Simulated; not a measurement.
EuMg2Bi2:

```
Bi Eu Mg
1.0
     4.77160    0.00000    0.00000
    -2.38580    4.13233    0.00000
     0.00000    0.00000    7.83650
Bi Eu Mg
2 1 2
Direct
  0.33333 0.66667 0.75008
  0.66667 0.33333 0.24992
  0.00000 0.00000 0.00000
  0.33333 0.66667 0.37240
  0.66667 0.33333 0.62760
```

```yaml
Program: an electronic-structure code
Task: relaxation of cell and atoms
Functional: PBE
Potentials_or_basis: built-in PAW
Cutoff: "420 eV (not typed: the program's choice for these potentials)"
k_mesh: 5 × 5 × 3
Occupations: fermi-dirac, width 0.05 eV
Spin: collinear spin, ferromagnetic start
Starting_moments: "[0.0, 0.0, 7.0, 0.0, 0.0] μB"
```

At the start: volume 30.90 Å³/atom.

**Question.** How do energy, volume and symmetry change on relaxing?

**Answer.** It ends after 5 steps and the volume is 31.81 Å³/atom (+2.9 %); space group P-3m1 (No. 164, to 0.05 Å); moment 6.98 μB per cell.

Step by step:
```tsv
step	energy change (eV)	largest force (eV/Å)	volume (Å³)
1	0.0000	0.1726	154.52
2	-0.0210	0.0933	159.56
3	-0.0229	0.0122	159.33
4	-0.0230	0.0020	159.07
5	-0.0240	0.0020	159.07
```

Final structure:
```cif
data_structure
_symmetry_space_group_name_H-M 'P 1'
_symmetry_Int_Tables_number 1
_cell_length_a 4.8431
_cell_length_b 4.8431
_cell_length_c 7.8308
_cell_angle_alpha 90.000
_cell_angle_beta 90.000
_cell_angle_gamma 120.000
_cell_volume 159.07
loop_
_atom_site_label
_atom_site_type_symbol
_atom_site_fract_x
_atom_site_fract_y
_atom_site_fract_z
_atom_site_occupancy
Bi1 Bi 0.33333 0.66667 0.75373 1
Bi2 Bi 0.66667 0.33333 0.24627 1
Eu1 Eu 0.00000 0.00000 0.00000 1
Mg1 Mg 0.33333 0.66667 0.37102 1
Mg2 Mg 0.66667 0.33333 0.62898 1
```

Caveat: the plane-wave basis is chosen anew once the cell has moved, so the energies of steps on either side of that aren't comparable; without U or exact exchange the f levels are misplaced, which can shift volumes.

Timing: the PBE cell relaxation behind this (5 atoms in its input) took 37 s on 2 threads of Arm Neoverse V1, with a peak memory of 0.55 GiB. Launch command: `dft run input.yaml --threads 2 --pin off --max-ram 5632MiB --backend cpu --events-out ev --progress --plain --runs-dir out`. The host was shared with other jobs. The program was a development build.
